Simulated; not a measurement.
Write a Python script for the program's Python interface that makes a single point of CaNiH3, space group Pm-3m. Settings: PBE, PAW, cutoff 550 eV, 7×7×7 k-points, Fermi-Dirac smearing of 0.1 eV, collinear spin.

```
Ca Ni H
1.0
     3.55100    0.00000    0.00000
     0.00000    3.55100    0.00000
     0.00000    0.00000    3.55100
Ca Ni H
1 1 3
Direct
  0.50000 0.50000 0.50000
  0.00000 0.00000 0.00000
  0.50000 0.00000 0.00000
  0.00000 0.50000 0.00000
  0.00000 0.00000 0.50000
```

`canih3_scf.py`
```python
from pathlib import Path
import sys

import dft as az
import numpy as np


def main() -> None:
    canih3 = (
        az.Lattice.cubic(3.551)
        .space_group(221)
        .atom("Ca", [0.5, 0.5, 0.5])
        .atom("Ni", [0.0, 0.0, 0.0])
        .atom("H", [0.5, 0.0, 0.0])
        .moments(Ni=1.5)
    )

    base = (
        canih3.calculation()
        .functional(az.Functional.PBE)
        .basis(550)
        .occupations("fermi_dirac", width=0.1)
        .spin(az.SpinTreatment.COLLINEAR)
        .kpoints(density=3.8)
        .density()
        .potential()
        .electron_localization_function()
        .output_files(volumetric_format="npy")
    )
    try:
        result = base.run()
    except az.NonConvergedError as error:
        sys.exit(f"no convergence: {error}")
    except az.RefusalError as error:
        sys.exit(f"input refused: {error}")
    r = result.report

    print("%-22s %14.5f eV" % ("F = E - TS", r["free_energy_ev"]))
    print("%-22s %14.5f eV" % ("E", r["internal_energy_ev"]))
    print("%-22s %14.5f eV" % ("Harris-Foulkes", r["harris_foulkes_ev"]))
    print("%-22s %14.5f eV" % ("Fermi level", r["fermi_energy_ev"]))

    print(base.to_yaml())

    folder = Path(result.write_results("fields"))
    for name in sorted(p.name for p in folder.glob("*.npy")):
        field = np.load(folder / name)
        print(f"{name:16s} {str(field.shape):16s} min {field.min():10.4f}  mean {field.mean():10.4f}  max {field.max():10.4f}")


if __name__ == "__main__":
    main()
```

```console
$ python canih3_scf.py
RunWarning: the starting moments were not kept: the SCF closed with an absolute magnetisation of 1.0e-7 μB, where they sum to 1.5 μB in size (1 site). That is at most 0.1 of that sum. Measured as [...]
F = E - TS                -7706.55111 eV
E                         -7706.53144 eV
Harris-Foulkes            -7706.55111 eV
Fermi level                  10.25959 eV
crystal:
  lattice:
    bravais: cubic
    a: 3.551
  space_group: 221
  atoms:
    - { symbol: Ca, position: [0.5, 0.5, 0.5] }
    - { symbol: Ni, position: [0.0, 0.0, 0.0] }
    - { symbol: H, position: [0.5, 0.0, 0.0] }
basis:
  ecutwfc: 550.0
kpoints:
  mp_grid:
    kspacing: 0.2631578947368421
hamiltonian:
  xc: pbe
magnetization:
  spin_polarized: true
  per_species:
    Ni: 1.5
scf:
  occupations:
    method: fermi_dirac
    width: 0.1
output:
  write_density: true
  write_potential: true
  volumetric_format: npy
  elf: true

elf.npy          (30, 30, 30)     min     0.0227  mean     0.3352  max     0.9962
elf_dn.npy       (30, 30, 30)     min     0.0227  mean     0.3352  max     0.9962
elf_up.npy       (30, 30, 30)     min     0.0227  mean     0.3352  max     0.9962
rho.npy          (30, 30, 30)     min     0.0489  mean     0.6923  max    60.9033
rho_spin.npy     (30, 30, 30)     min    -0.0000  mean    -0.0000  max     0.0000
v_es.npy         (30, 30, 30)     min   -68.0996  mean     3.7151  max    11.7328
v_tot_dn.npy     (30, 30, 30)     min   -99.1238  mean    -6.7478  max     4.2417
v_tot_up.npy     (30, 30, 30)     min   -99.1238  mean    -6.7478  max     4.2417
```
(Warnings from the package without file and line, shortened.)

What to keep in mind:
- Absolute energies stand on the zero of these potentials, so only differences at equal settings mean something. A total without «per atom» is that of the cell as typed.
- The SCF didn't keep the moments it started from (some shrank, vanished or turned); what is printed is the state reached.
- For a metal this k-point mesh is coarse: on a finer one energies can move by several to tens of meV an atom and pressures by half a GPa or more, differences at one mesh by less.
- The zero of the levels is a convention of the potentials, so an absolute Fermi energy is no work function.
- The fields are valence quantities on the plane-wave grid; their values near the nuclei depend on the potentials.
- The starting cell is as deposited in a crystallographic database; the results hold for this polymorph, which needn't be the stable one.
- Cost: roughly 6 core-seconds.

(Lines on the test bed's own set-up are left out of the output.)
